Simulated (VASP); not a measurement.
Write the native input for VASP 6.6.1 that does the following.

| Item | Value |
| --- | --- |
| Task | band structure |
| Functional | SCAN |
| Potentials or basis | VASP PAW PBE potentials, release 64 (Pb_d, Ca_sv, O) |
| Cutoff | 520 eV |
| k mesh | 6 × 6 × 6 |
| Occupations | fermi-dirac, width 0.05 eV |
| Spin | no spin polarisation |
| Further INCAR settings | ALGO = Normal; EDIFF = 1e-06; NBANDS = 33 |

The structure of Ca3PbO lies in POSCAR:

```
Ca3PbO
1.0
    4.8470000000      0.0000000000      0.0000000000
    0.0000000000      4.8470000000      0.0000000000
    0.0000000000      0.0000000000      4.8470000000
Pb Ca O
1 3 1
Direct
    0.0000000000      0.0000000000      0.0000000000
    0.5000000000      0.5000000000      0.0000000000
    0.5000000000      0.0000000000      0.5000000000
    0.0000000000      0.5000000000      0.5000000000
    0.5000000000      0.5000000000      0.5000000000
```

The input as run:

INCAR

```
SYSTEM = Ca3PbO
  PREC = Accurate
  ENCUT = 520
  EDIFF = 1E-6
  ISMEAR = -1
  SIGMA = 0.05
  LREAL = .FALSE.
  LASPH = .TRUE.
  NELM = 60
  ALGO = Normal
  ISIF = 2
  LWAVE = .FALSE.
  LCHARG = .FALSE.
  METAGGA = SCAN
  LMIXTAU = .TRUE.
  NBANDS = 33
```

KPOINTS

```
regular mesh
0
G
  6 6 6
  0 0 0
```

KPOINTS_OPT

```
path GXMGRX,MR
20
line-mode
reciprocal
 0.0000000000  0.0000000000  0.0000000000  G
 0.0000000000  0.5000000000  0.0000000000  X

 0.0000000000  0.5000000000  0.0000000000  X
 0.5000000000  0.5000000000  0.0000000000  M

 0.5000000000  0.5000000000  0.0000000000  M
 0.0000000000  0.0000000000  0.0000000000  G

 0.0000000000  0.0000000000  0.0000000000  G
 0.5000000000  0.5000000000  0.5000000000  R

 0.5000000000  0.5000000000  0.5000000000  R
 0.0000000000  0.5000000000  0.0000000000  X

 0.5000000000  0.5000000000  0.0000000000  M
 0.5000000000  0.5000000000  0.5000000000  R
```

Potentials or basis: VASP PAW PBE potentials, release 64 (Pb_d, Ca_sv, O).

Run with:

```sh
$ cat potpaw_PBE.64/Pb_d/POTCAR potpaw_PBE.64/Ca_sv/POTCAR potpaw_PBE.64/O/POTCAR > POTCAR
$ mpirun -np 1 vasp_std > vasp.out
```

It gave:

```
Pressure                : -0.6 GPa
Band gap along the path : none (metal or under the smearing width)
```

Caveat: the PAW data sets were made with another functional, which shifts forces and pressure a little; spin-orbit coupling is left out, which moves the levels of the heavy elements.

It took 8.4 min on 1 thread of Intel(R) Xeon(R) 6975P-C (Granite Rapids) (shared host), peak memory 0.29 GiB.
